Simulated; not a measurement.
# SrFeO$_{3}$ under pressure: fit and missing row

SrFeO$_{3}$, Pm-3m, a = 3.916 Å. The structure is a Materials Project entry; whether it is the stable form wasn't checked. The program: PBE+U, PAW, 420 eV, Γ-centred 10×10×10 mesh on 5 atoms, Gaussian smearing 0.10 eV; U_eff Fe 5.30 eV; collinear spin, largest moment 3.6 μB. Cell and atoms are relaxed at each pressure, and no other structure is tried, so the rows at high pressure may lie past a change of phase.

| V (Å³/atom) | P (GPa) |
| --- | --- |
| ? | 60.00 |
| 10.228 | 30.06 |
| 10.919 | 15.02 |
| 11.365 | 7.99 |
| 11.749 | 3.05 |
| 12.007 | 0.03 |
| 12.295 | -3.03 |

Take V0 = 12.007 Å³/atom, count pressures from its P0 = 0.03 GPa, fit the third-order Birch–Murnaghan form to the other rows, and predict the missing volume.

With the Eulerian strain f = ½[(V0/V)^(2/3) − 1] and y = (P − P0)/[3f(1 + 2f)^(5/2)], the form is the line y = B0 + 1.5 B0 (B0′ − 4) f. Rows (f, y): 0.05642, 135.8; 0.03269, 130.5; 0.01866, 129.7; 0.00729, 133.2; -0.00784, 135.3. Means f = 0.02144, y = 132.90; Σ(Δf)² = 0.002415, ΣΔfΔy = 0.008821; the slope is their ratio. y = 132.8 + 3.652 f GPa, so B0 = 132.8 GPa and B0′ = 4 + 2 × (3.652)/(3 × 132.8) = 4.02. P = 60.00 GPa is met at f = 0.09655 (y = 133.15), so V = V0 (1 + 2f)^(−3/2) = 9.213 Å³/atom. The run gave 9.315 Å³/atom, so the fit is 0.102 Å³/atom too low, 3.4 % of the span of the series, against an rms of 0.015 Å³/atom on the fitted rows. The row lies outside the fitted range. A fourth-order term fitted to the same rows gives P = 65.17 GPa at this row's volume (the line 56.25, the run 60.00), no gain. With a term in f² added B0′ becomes 2.73, so this figure hangs on the form.

The state reached may not be the lowest one. The cell holds one magnetic atom, so it can only be ferromagnetic; an antiferromagnetic order may lie lower.

Symmetry holds off the tilts and polar distortions that many cubic perovskites undergo.

Cost: 7 runs of about 7.6 core-minutes in all, on Arm Neoverse V1 (shared hosts).